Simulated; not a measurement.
Crystal: LaNi2As2.

```
La As Ni
1.0
    -2.05534    2.05534    5.01821
     2.05534   -2.05534    5.01821
     2.05534    2.05534   -5.01821
La As Ni
1 2 2
Cartesian
  0.0000 0.0000 0.0000
  0.0000 0.0000 3.6316
  0.0000 0.0000 6.4049
  0.0000 2.0553 2.5091
  2.0553 0.0000 2.5091
```

The cell is a database's computed one.

```yaml
Program: an electronic-structure code
Task: relaxation of cell and atoms
Functional: PBEsol
Potentials_or_basis: built-in PAW
Cutoff: "420 eV (not typed: the program's choice for these potentials)"
k_mesh: 7 × 7 × 7
Occupations: fermi-dirac, width 0.05 eV
Spin: collinear spin, ferromagnetic start
Starting_moments: "[0.0, 0.0, 0.0, 1.0, 1.0] μB"
```

At the start: volume 16.96 Å³/atom.

Question: How do energy, volume and symmetry change on relaxing?

Answer: It ends after 6 steps and the volume is 16.71 Å³/atom (-1.4 %); space group I4/mmm (No. 139, to 0.05 Å); moment 0.00 μB per cell.

The path:
```csv
step,energy change (eV),largest force (eV/Å),volume (Å³)
1,0.0000,0.2989,84.80
2,-0.0136,0.0434,82.97
3,-0.0152,0.0360,83.50
4,-0.0153,0.0163,83.59
5,-0.0153,0.0005,83.57
6,-0.0151,0.0005,83.57
```

Final structure:
```
La As Ni
1.0
    -2.04906    2.04906    4.97595
     2.04906   -2.04906    4.97595
     2.04906    2.04906   -4.97595
La As Ni
1 2 2
Direct
  0.00000 0.00000 0.00000
  0.36532 0.36532 0.00000
  0.63468 0.63468 0.00000
  0.75000 0.25000 0.50000
  0.25000 0.75000 0.50000
```

Caveat: the plane-wave basis is chosen anew once the cell has moved, so the energies of steps on either side of that aren't comparable; the PAW data sets come from PBE, with cores solved anew for the run's functional, which leaves a small shift of forces and pressure; the starting moments weren't kept.

Timing: the PBEsol cell relaxation behind this (5 atoms in its input) took 43 s (wall time) on 2 threads of Intel Xeon 6975P-C (Granite Rapids), with a peak memory of 0.66 GiB. Command: `dft run input.yaml --threads 2 --pin off --max-ram 5632MiB --backend cpu --events-out ev --progress --plain --runs-dir out`. The host was shared with other jobs. The program was a development build.
